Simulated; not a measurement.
**Quadrupolar parameters in NbHO3**

The cell is a Materials Project structure (computed, not necessarily an observed phase).

```xyz
20
Lattice="6.7037 0.0000 0.0000 -2.2133 6.3501 0.0000 -2.2275 -3.1280 5.5410" Properties=species:S:1:pos:R:3 pbc="T T T"
Nb    1.1891    1.6636    3.0021
Nb    3.2750    0.0892    0.1548
Nb   -0.9709    3.1979    0.1704
Nb    5.4198   -1.4693    2.8575
H    -2.7841    2.5160    3.7717
H     2.8507   -2.0052    4.1057
H     1.1265   -0.7895    1.9761
H     3.3503    4.2273    0.2620
O    -1.8211   -0.5713    4.3967
O     1.8041    3.5567    2.8930
O     0.0841    1.9237    4.4652
O    -0.3805    2.2508    1.6100
O    -0.0594    4.8510    0.5475
O     4.5165   -0.3736    1.5747
O    -2.3352    3.4004    3.8705
O     2.3464   -1.6319    4.8759
O     2.7126    1.0951    3.9204
O     2.2558    1.2449    1.1234
O     0.5189   -0.3782    2.6414
O     3.9617    3.8710    0.9626
```

Sites (sets of like atoms) are named by element and the number of their first atom in this list.

Level of theory: DFT, r2SCAN, plane waves and PAW, scalar-relativistic, 500 eV cutoff, Γ-centred 4×4×4 k-points, Fermi–Dirac smearing 0.02 eV.

Conventions: |V_zz| ≥ |V_yy| ≥ |V_xx|, η = (V_xx − V_yy)/V_zz, C_Q = eQV_zz/h. Directions are in the Cartesian axes of the cell vectors above, for the atom listed; none is given where the gradient is under 0.02 or η is above 0.95.

Question: Give the quadrupolar parameters of the distinct sites.

Answer: 

| site | first atom | first shell | V_zz (10²¹ V/m²) | η | direction of V_zz (x, y, z) |
| --- | --- | --- | --- | --- | --- |
| Nb1 | 1 | 6 O at 1.85–2.20 Å | 7.13 | 0.33 | 0.35 0.94 -0.05 |
| Nb2 | 2 | 6 O at 1.82–2.24 Å | -3.97 | 0.43 | 0.79 -0.32 -0.52 |
| Nb3 | 3 | 6 O at 1.82–2.22 Å | -6.48 | 0.69 | -0.41 0.65 -0.64 |
| Nb4 | 4 | 6 O at 1.86–2.28 Å | 3.93 | 0.80 | -0.37 0.66 0.65 |
| H5 | 5 | 1 O at 1.00 Å; also 1 O at 1.87 Å | 3.11 | 0.12 | 0.44 0.89 0.11 |
| H6 | 6 | 1 O at 0.99 Å; also 1 O at 1.86 Å | 3.21 | 0.10 | -0.50 0.37 0.78 |
| H7 | 7 | 1 O at 0.99 Å; also 1 O at 1.90 Å | 3.31 | 0.10 | -0.62 0.42 0.67 |
| H8 | 8 | 1 O at 1.00 Å; also 1 O at 1.88 Å | 3.12 | 0.10 | 0.62 -0.35 0.71 |
| O9 | 9 | 2 Nb at 1.86–2.01 Å, angle 153°; also 1 H at 2.50 Å | 2.44 | 0.74 | 0.85 -0.15 -0.51 |
| O10 | 10 | 2 Nb at 1.93–1.99 Å; also 2 H at 1.86–2.52 Å | -2.35 | 0.72 | 0.42 -0.30 0.85 |
| O11 | 11 | 2 Nb at 1.85–2.24 Å; also 2 H at 1.88–2.51 Å | 2.03 | 0.24 | -0.07 0.96 0.26 |
| O12 | 12 | 2 Nb at 1.82–2.18 Å, angle 151° | 1.61 | 0.99 | – |
| O13 | 13 | 2 Nb at 1.92–1.98 Å; also 2 H at 1.90–2.50 Å | -2.47 | 0.83 | 0.66 -0.45 0.60 |
| O14 | 14 | 2 Nb at 1.91–1.94 Å, angle 158°; also 1 H at 2.42 Å | 2.19 | 0.71 | 0.64 -0.39 0.67 |
| O15 | 15 | 1 H at 1.00 Å, 2 Nb at 2.14–2.17 Å | 9.56 | 0.93 | 0.42 0.90 0.12 |
| O16 | 16 | 1 H at 0.99 Å, 2 Nb at 2.08–2.22 Å | 9.58 | 0.82 | -0.49 0.35 0.80 |
| O17 | 17 | 2 Nb at 1.87–2.21 Å; also 2 H at 1.87–2.46 Å | -2.89 | 0.56 | 0.75 -0.39 -0.54 |
| O18 | 18 | 2 Nb at 1.82–2.20 Å; also 1 H at 2.48 Å | 1.75 | 0.66 | -0.58 -0.55 0.60 |
| O19 | 19 | 1 H at 0.99 Å, 2 Nb at 2.12–2.18 Å | 9.78 | 0.88 | -0.63 0.43 0.65 |
| O20 | 20 | 1 H at 1.00 Å, 2 Nb at 2.05–2.28 Å | 9.20 | 0.80 | 0.67 -0.33 0.66 |

At H5, H6, H7 and H8 V_zz points along its bond to O (within 2°) in each case. At O14 V_zz points along the line of its two bonds (within 6°).

At this cell the r2SCAN pressure is -8 GPa, so with r2SCAN the cell would shrink if it were relaxed. The entry's cell may itself be off. The largest force is 0.9 eV/Å, so the atoms aren't at the calculated equilibrium and relaxing them would move these values. Without spin–orbit coupling (the program notes it for Nb) the gradients can shift by some per cent, and by up to a factor of two, as the program warns. Where η is near 1 the sign of V_zz means little.

Run time: the run behind this (20 atoms in its input) took 3.4 min of wall time on one thread of Arm Neoverse V2. Command: `dft run input.yaml --threads 1 --pin off --max-ram 2560MiB --backend cpu --events-out ev --progress --plain --runs-dir out`. The host was shared, and the program was a development build.
